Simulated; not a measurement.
**Pressure against volume: CuCl**

```cif
data_structure
_symmetry_space_group_name_H-M 'P6_3mc'
_symmetry_Int_Tables_number 186
_cell_length_a 3.9100
_cell_length_b 3.9100
_cell_length_c 6.4200
_cell_angle_alpha 90.000
_cell_angle_beta 90.000
_cell_angle_gamma 120.000
_cell_volume 85.00
loop_
_atom_site_label
_atom_site_type_symbol
_atom_site_symmetry_multiplicity
_atom_site_Wyckoff_symbol
_atom_site_fract_x
_atom_site_fract_y
_atom_site_fract_z
_atom_site_occupancy
Cu1 Cu 2 b 0.33333 0.66667 0.00000 1
Cl1 Cl 2 b 0.33333 0.66667 0.38500 1
```

The runs use the primitive cell with vectors (3.910, 0.000, 0.000), (-1.955, 3.386, 0.000), (0.000, 0.000, 6.420) Å, to which the k mesh refers.

The cell is COD entry 9008865, as deposited and not checked against the literature; nothing was relaxed.

Levels of theory: DFT, PBE, all-electron LAPW, scalar-relativistic; DFT, PBE, PAW with the program's default frozen-core files, scalar-relativistic.

For LAPW: a Γ-centred 12×12×7 k mesh, Fermi–Dirac smearing of 0.03 eV, basis error target 1 meV/atom, no spin polarisation. PAW takes a cutoff of 420 eV at this cell. The runs share mesh, smearing and spin set-up. Plane-wave (PAW) pressures include the program's estimate of the Pulay term.

The cell above is scaled evenly, with fractional coordinates and shape held.

```csv
V/V(cell),V (Å³/atom),"P, LAPW (GPa)","P, PAW (GPa)","gap on the k mesh, LAPW (eV)","free energy over the lowest listed, PAW (meV/atom)"
0.9400,19.975,0.18,0.15,0.54,0.0
0.9600,20.400,-0.79,-0.83,0.51,0.9
0.9800,20.825,-1.65,-1.68,0.47,4.3
0.9900,21.038,-2.04,-2.07,0.46,6.8
1.0000,21.250,-2.41,-2.44,0.44,9.8
1.0100,21.463,-2.75,-2.78,0.43,13.2
1.0200,21.675,-3.07,-3.10,0.41,17.1
1.0400,22.100,-3.65,-3.67,0.39,26.1
1.0600,22.525,-4.16,-4.18,0.36,36.5
```

Question: What do Birch–Murnaghan fits to the pressures give?

Answer: LAPW: V0 = 20.05 Å³/atom, B0 = 48 GPa, B0′ = 5.1; PAW: V0 = 20.04 Å³/atom, B0 = 48 GPa, B0′ = 5.1.

PAW's V0 lies -0.07 % from the all-electron value and its B0 0.1 %. With shape and internal coordinates held, B0 is an upper bound to the relaxed modulus.

Run times: 18 timed runs behind this (inputs of 4 atoms) needed 7.6 s to 1.8 min of wall time each (median 62 s), on one thread of Intel Xeon 6975P-C (Granite Rapids) or Intel Xeon Platinum 8488C (Sapphire Rapids), where recorded. Launch command of the longest: `dft run input.yaml --threads 1 --pin off --max-ram 6144MiB --backend cpu --events-out ev --progress --plain --runs-dir out`. Some hosts were shared, and the program was a development build.
